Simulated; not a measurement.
Method: DFT PBE, scalar-relativistic, plane waves, PAW. Settings: cutoff 420 eV, Γ-centred meshes spaced at most about 0.3 Å⁻¹, and about 0.25 Å⁻¹ or finer for metals (2π included), Gaussian smearing. No spin polarisation.

All energies are static (0 K, no zero-point motion).

Question: Order these relaxed structures of In4Te3 by energy, lowest first, with the energy over the lowest of them.
A.

```xyz
7
Lattice="6.2667 0.0000 0.0000 0.0000 6.2667 0.0000 0.0000 0.0000 6.2667" Properties=species:S:1:pos:R:3 pbc="T T T"
In    4.3229    4.3229    4.3229
In    1.9437    1.9437    4.3229
In    1.9437    4.3229    1.9437
In    4.3229    1.9437    1.9437
Te    0.0000    0.0000    3.1333
Te    3.1333    0.0000    0.0000
Te    0.0000    3.1333    0.0000
```

B.

```xyz
14
Lattice="-4.7883 4.7883 4.7883 4.7883 -4.7883 4.7883 4.7883 4.7883 -4.7883" Properties=species:S:1:pos:R:3 pbc="T T T"
In    0.6860    0.6860    0.6860
In    1.7081    6.4965   -1.7081
In   -0.6860    4.1023    0.6860
In    0.6860   -0.6860    4.1023
In    4.1023    0.6860   -0.6860
In    3.0802    3.0802    3.0802
In    6.4965   -1.7081    1.7081
In   -1.7081    1.7081    6.4965
Te    0.0000    7.1825    1.1971
Te    1.1971    0.0000    7.1825
Te    3.5913    0.0000    2.3942
Te    0.0000    2.3942    3.5913
Te    2.3942    3.5913    0.0000
Te    7.1825    1.1971    0.0000
```

C.

```xyz
7
Lattice="4.5992 0.0000 0.0000 -2.2996 3.9830 0.0000 0.0000 0.0000 13.7173" Properties=species:S:1:pos:R:3 pbc="T T T"
In    0.0000    0.0000    5.4258
In    0.0000    0.0000    8.2915
In    0.0000    2.6553    1.7362
In    2.2996    1.3277   11.9811
Te    0.0000    2.6553    9.5808
Te    2.2996    1.3277    4.1365
Te    0.0000    0.0000    0.0000
```

Answer: C (0 meV/atom), B (50 meV/atom), A (111 meV/atom). Forms: C P-3m1; B I-43d; A P-43m. Counting Te atoms around In (those within 1.25 times the shortest such distance or 1.15 times the sum of covalent radii, 1.27 where that leaves under three; a plus sign parts nearer from farther groups; a slash parts the counts of unlike sites): C has In 3/3+3; B has In 6; A has In 3. All come from invented guesses. The lowest form computed isn't among them: it has space group Pnnm (No. 58), 33.8 Å³/atom, is reached from a Materials Project cell and lies 23 meV/atom below the best shown.

Spin–orbit coupling, which can matter for Te, is left out. Cells relaxed within their symmetry can be saddle points. Some types were kept out of the candidates beforehand, so the set may lack a known form.
